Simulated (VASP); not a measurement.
GaAs, 4 atoms in the cell. The structure is hexagonal, space group P6_3mc (No. 186). The conventional cell has a = 3.953 Å, b = 3.953 Å, c = 6.519 Å, α = 90.00°, β = 90.00°, γ = 120.00°. Ga (site symmetry 3m) has 4 As at 2.43 to 2.44 Å as nearest neighbours. Around As (site symmetry 3m) lie 4 Ga at 2.43 to 2.44 Å. Measurements of this composition are mostly on another form, of space group No. 216.

* Program: VASP 6.6.1
* Task: phonons
* Functional: LDA
* Potentials or basis: VASP PAW LDA potentials, release 64 (Ga_d, As)
* Cutoff: 600 eV
* k mesh: 12 × 12 × 5
* Occupations: gaussian, width 0.03 eV
* Spin: no spin polarisation
* By perturbation theory: no
* Further INCAR settings: ALGO = Normal; EDIFF = 1e-08; IBRION = 6; POTIM = 0.015; NSW = 1

Potentials or basis: VASP PAW LDA potentials, release 64 (Ga_d, As).

The run is started by

```console
$ cat potpaw_LDA.64/Ga_d/POTCAR potpaw_LDA.64/As/POTCAR > POTCAR
$ cp INCAR.step1 INCAR
$ mpirun -np 2 vasp_std > vasp.out
$ cp CONTCAR POSCAR
$ cp INCAR.step2 INCAR
$ mpirun -np 2 vasp_std > vasp.out
```

Hardware: 2 MPI ranks on Intel(R) Xeon(R) Platinum 8175M CPU @ 2.50GHz (Skylake/Cascade Lake), on a shared host.

Estimate the wall time of this run.

Run time: 21 min on 2 MPI ranks on Intel(R) Xeon(R) Platinum 8175M CPU @ 2.50GHz (Skylake/Cascade Lake), on a shared host, peak memory 1.2 GiB a rank. Counts: scf iterations 92, k points 57, ion steps 4.
